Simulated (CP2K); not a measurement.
The system is Al2O3.

```
Al O
1.0
     5.56391    0.00000    0.00000
     2.84120    4.78379    0.00000
     0.00000    0.00000    4.92453
Al O
4 6
Direct
  0.00767 0.32864 0.93177
  0.67136 0.99233 0.93177
  0.32864 0.00767 0.43177
  0.99233 0.67136 0.43177
  0.21910 0.78090 0.48915
  0.10106 0.34116 0.58752
  0.65884 0.89894 0.58752
  0.34116 0.10106 0.08752
  0.89894 0.65884 0.08752
  0.78090 0.21910 0.98915
```

Measurements of this composition are mostly on another form, of space group No. 167.

Base run:

```yaml
Program: CP2K 2026.2
Functional: OLYP
Potentials_or_basis: POTENTIAL_UZH Al GTH-PBE-q3, O GTH-PBE-q6; DZVP-MOLOPT-PBE-GTH basis
Density_cutoff: 11565 eV
k_mesh: 4 × 4 × 4
Occupations: fermi-dirac, width 0.05 eV
Spin: no spin polarisation
```

Its results: band gap on the k mesh 4.83 eV, direct; pressure 2.8 GPa.

Question: The run is repeated on the same cell with these changes: functional from OLYP to optB88-vdW. What comes out?

Answer: Band gap on the k mesh 4.43 eV, direct; pressure 2.7 GPa.

Caveats: the potentials were made for another functional, which shifts forces and pressure; the basis of atomic orbitals isn't converged, which shifts pressures, moduli and gaps.

Wall time of the runs with 10 atoms in the input: optB88-vdW single point, 1.8 min; OLYP single point, 2.2 min. They ran on one thread of Intel Xeon 6975P-C (Granite Rapids). Launch command: `OMP_NUM_THREADS=1 cp2k.psmp -i al2o3_scf.inp -o al2o3_scf.out`. Each time covers all that its run computed. The hosts were shared with other jobs.
